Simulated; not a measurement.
## Charge transition levels of the Hf on the Si site in Si, term by term

The calculation used DFT PBE, scalar-relativistic, plane waves, PAW. Run with 420 eV cutoff, 2×2×2 k-mesh, Gaussian smearing of 0.01 eV, collinear spin in charge +1, -1 alone.

Host crystal, relaxed:

```
Si
1.0
     0.00000    2.73505    2.73505
     2.73505    0.00000    2.73505
     2.73505    2.73505    0.00000
Si
2
Direct
  0.25000 0.25000 0.25000
  0.00000 0.00000 0.00000
```

The Hf on the Si site was set at (0.250, 0.250, 0.250) of the host cell, in a supercell of 40 sites (818 Å³), relaxed at fixed cell in each charge q. The host's Kohn–Sham gap is 0.61 eV and its static dielectric constant 13.0 (mean). For each charge: the supercell's free energy over the neutral one with q electrons exchanged at the valence band top, F(q) − F(0) + qE_v; the image-charge term; and the term that aligns the potential far from the defect with the host's.

Spin-orbit coupling is left out, which matters for the bands and energies of heavy elements.

```csv
q,F(q) − F(0) + qE_v (eV),image charge (eV),alignment (eV)
+1,-0.238,0.171,0.309
0,0.000,0.000,0.000
-1,0.957,0.171,-0.423
```

Question: Add the terms and find the levels between neighbouring charges, ε(q/q′) = [A(q′) − A(q)]/(q − q′), with and without the two corrections.

Answer: A(q): 0.242 eV for +1, 0.000 eV for 0, 0.706 eV for -1.
```
 level corrected (eV over E_v) uncorrected (eV)
(+1/0)                    -0.24              0.24
(0/-1)                     0.71              0.96
```

As a check, a point charge in a simple cubic cell of this volume has q²αe²/(2εL) = 0.168 q² eV (e² = 14.40 eV Å, α = 2.837, L = 9.35 Å); the shape of the real cell can change it somewhat. The term grows as q², so it pushes donor levels down and acceptor levels up.

Question: Which of these charges is lowest with the Fermi level at the valence band top, at mid-gap and at the conduction band bottom?

Answer: The line A(q) + qE_F that lies lowest gives the charge: 0 at E_F = 0.00 eV, 0 at E_F = 0.30 eV, 0 at E_F = 0.61 eV. (+1/0) and (0/-1) fall outside this Kohn–Sham gap, so the change of charge isn't reached within it; the real gap is usually wider and may hold a localised level, while a level that comes from a carrier in the host's bands only marks the band edge and moves with it. In charge +1, -1 the cell has partly filled levels, from a carrier spread over the host's bands, a defect level that the small cell broadens into a band, or a degenerate defect level that the symmetric start can't split, so the levels beside it are doubtful. In charge +1 the extra carrier may sit in the host's bands, sampled away from their edge; a term of -0.24 eV would put the level beside it at that edge (it also undoes corrections that don't apply to a spread carrier) and isn't included above. In charge -1 the extra carrier may sit in the host's bands, sampled away from their edge; a term of -0.10 eV would put the level beside it at that edge (it also undoes corrections that don't apply to a spread carrier) and isn't included above. Charges beyond those computed could lie lower near the band edges.

Question: The neutral defect forms at 2.39 eV with atoms taken from and returned to the elements. What are the formation energies at those three Fermi levels, and what share of sites would hold the defect at 1200 K with E_F at mid-gap, if the host still stood at that temperature?

Answer: E_f = E_f(0) + A(q) + qE_F = 2.39, 2.39, 2.39 eV. In the dilute limit the share is exp(−E_f/k_BT) = exp(−2.395/0.1034) = 8.7×10⁻¹¹, leaving out degeneracy and vibrational entropy. Both elements stand at their elemental potentials, a limit that the host or competing compounds often put out of reach. The small cell and the narrow Kohn–Sham gap leave errors of tenths of an eV or more, which change the share by orders of magnitude.

Cost: 4 runs of about 15 core-minutes in all, on Arm Neoverse V1 (shared hosts).